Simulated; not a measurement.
**Zn: one cell under several functionals**

How much do pressure and electronic structure of Zn hang on the functional? The cell is held and solved under LDA, PBEsol, r²SCAN. Some runs scale the volume too.

Program: an electronic-structure code. Level of theory: DFT, scalar-relativistic, functionals as named in each step. These are calculated values, not measurements.

**1. Starting point**

Symmetry: P6_3/mmc, No. 194, hexagonal system. Conventional cell: a = 2.665 Å, b = 2.665 Å, c = 4.947 Å, α = 90.00°, β = 90.00°, γ = 120.00°. Zn (site symmetry -6m2) has 12 Zn at 2.66 to 2.91 Å as nearest neighbours.

Structure file:

```xyz
2
Lattice="2.6648 0.0000 0.0000 -1.3324 2.3078 0.0000 0.0000 0.0000 4.9467" Properties=species:S:1:pos:R:3 pbc="T T T"
Zn    0.0000    1.5385    1.2367
Zn    1.3324    0.7693    3.7100
```

Atoms are numbered in the order of the input: Zn1, Zn2.

**2. LDA, LAPW**

File input.yaml:

```yaml
crystal:
  lattice:
    - [2.6647980532, 0.0, 0.0]
    - [-1.3323990266, 2.30778281, 0.0]
    - [0.0, 0.0, 4.9467]
  atoms:
    - { symbol: Zn, position: [0.3333333333, 0.6666666667, 0.25] }
    - { symbol: Zn, position: [0.6666666667, 0.3333333333, 0.75] }
kpoints:
  mp_grid: { grid: [18, 18, 8] }
  band_path:
    path:
      - [0.0, 0.0, 0.0]
      - [0.5, 0.0, 0.0]
      - [0.3333333333, 0.3333333333, 0.0]
      - [0.0, 0.0, 0.0]
      - [0.0, 0.0, 0.5]
      - [0.5, 0.0, 0.5]
      - [0.3333333333, 0.3333333333, 0.5]
      - [0.0, 0.0, 0.5]
      - [0.5, 0.0, 0.5]
    npoints: 5
scf:
  occupations: { method: fermi_dirac, width: 0.03 }
hamiltonian:
  xc: lda
  pseudopotentials: { kind: all_electron, lapw: { basis_error: 0.00025 } }
output:
  forces: true
  stress: true
  eigenvalues: true
```

**3. LDA, PAW**

input.yaml, as its differences from that of step 2:

```diff
@@ -26,3 +26,3 @@
   xc: lda
-  pseudopotentials: { kind: all_electron, lapw: { basis_error: 0.00025 } }
+  pseudopotentials: { kind: paw }
 output:
@@ -31 +31,2 @@
   eigenvalues: true
+  efg: { contact_densities: true }
```

**4. PBEsol, LAPW**

input.yaml, as its differences from that of step 3:

```diff
@@ -25,4 +25,4 @@
 hamiltonian:
-  xc: lda
-  pseudopotentials: { kind: paw }
+  xc: pbesol
+  pseudopotentials: { kind: all_electron, lapw: { basis_error: 0.00025 } }
 output:
@@ -31,2 +31 @@
   eigenvalues: true
-  efg: { contact_densities: true }
```

**5. PBEsol, PAW**

input.yaml, as its differences from that of step 4:

```diff
@@ -26,3 +26,3 @@
   xc: pbesol
-  pseudopotentials: { kind: all_electron, lapw: { basis_error: 0.00025 } }
+  pseudopotentials: { kind: paw }
 output:
@@ -31 +31,2 @@
   eigenvalues: true
+  efg: { contact_densities: true }
```

**6. PBEsol, LAPW, volume × 1.04**

File input.yaml:

```yaml
crystal:
  lattice:
    - [2.6998652069, 0.0, 0.0]
    - [-1.3499326034, 2.3381518559, 0.0]
    - [0.0, 0.0, 5.0117956229]
  atoms:
    - { symbol: Zn, position: [0.3333333333, 0.6666666667, 0.25] }
    - { symbol: Zn, position: [0.6666666667, 0.3333333333, 0.75] }
kpoints:
  mp_grid: { grid: [18, 18, 8] }
scf:
  occupations: { method: fermi_dirac, width: 0.03 }
hamiltonian:
  xc: pbesol
  pseudopotentials: { kind: all_electron, lapw: { basis_error: 0.00025 } }
output:
  forces: true
  stress: true
  eigenvalues: true
```

**7. PBEsol, PAW, volume × 1.04**

input.yaml, as its differences from that of step 6:

```diff
@@ -14,3 +14,3 @@
   xc: pbesol
-  pseudopotentials: { kind: all_electron, lapw: { basis_error: 0.00025 } }
+  pseudopotentials: { kind: paw }
 output:
@@ -19 +19,2 @@
   eigenvalues: true
+  efg: { contact_densities: true }
```

**8. r²SCAN, LAPW**

File input.yaml:

```yaml
crystal:
  lattice:
    - [2.6647980532, 0.0, 0.0]
    - [-1.3323990266, 2.30778281, 0.0]
    - [0.0, 0.0, 4.9467]
  atoms:
    - { symbol: Zn, position: [0.3333333333, 0.6666666667, 0.25] }
    - { symbol: Zn, position: [0.6666666667, 0.3333333333, 0.75] }
kpoints:
  mp_grid: { grid: [18, 18, 8] }
  band_path:
    path:
      - [0.0, 0.0, 0.0]
      - [0.5, 0.0, 0.0]
      - [0.3333333333, 0.3333333333, 0.0]
      - [0.0, 0.0, 0.0]
      - [0.0, 0.0, 0.5]
      - [0.5, 0.0, 0.5]
      - [0.3333333333, 0.3333333333, 0.5]
      - [0.0, 0.0, 0.5]
      - [0.5, 0.0, 0.5]
    npoints: 5
scf:
  occupations: { method: fermi_dirac, width: 0.03 }
hamiltonian:
  xc: r2scan
  pseudopotentials: { kind: all_electron, lapw: { basis_error: 0.00025 } }
output:
  forces: true
  stress: true
  eigenvalues: true
```

**9. r²SCAN, PAW**

input.yaml, as its differences from that of step 8:

```diff
@@ -26,3 +26,3 @@
   xc: r2scan
-  pseudopotentials: { kind: all_electron, lapw: { basis_error: 0.00025 } }
+  pseudopotentials: { kind: paw }
 output:
@@ -31 +31,2 @@
   eigenvalues: true
+  efg: { contact_densities: true }
```

(Steps that only read results are left out.)

**Question.** What will these runs give? Wanted: pressure, LDA; pressure, PBEsol; pressure, r²SCAN; pressure, PBEsol, LAPW, volume × 1.04.

**Answer**, as computed:

```
                             quantity      value
                 pressure, LDA (LAPW)  -8.85 GPa
              pressure, PBEsol (LAPW)  -5.37 GPa
              pressure, r²SCAN (LAPW)  -4.49 GPa
pressure, PBEsol, LAPW, volume × 1.04  -7.52 GPa
```

**Reading.** At the same cell the pressure rises in the order LDA (-8.8 GPa) < PBEsol (-5.4 GPa) < r²SCAN (-4.5 GPa) (LAPW): the lower it is, the smaller the cell that the functional wants. Over the pairs set side by side here (LDA, PBEsol, PBEsol, r²SCAN), PAW stays within 0.02 GPa of LAPW.

Run times: 8 timed runs behind this (inputs of 2 atoms) needed 4.2 to 39 s of wall time each (median 22 s), on one thread (processor not recorded). The program was a development build.
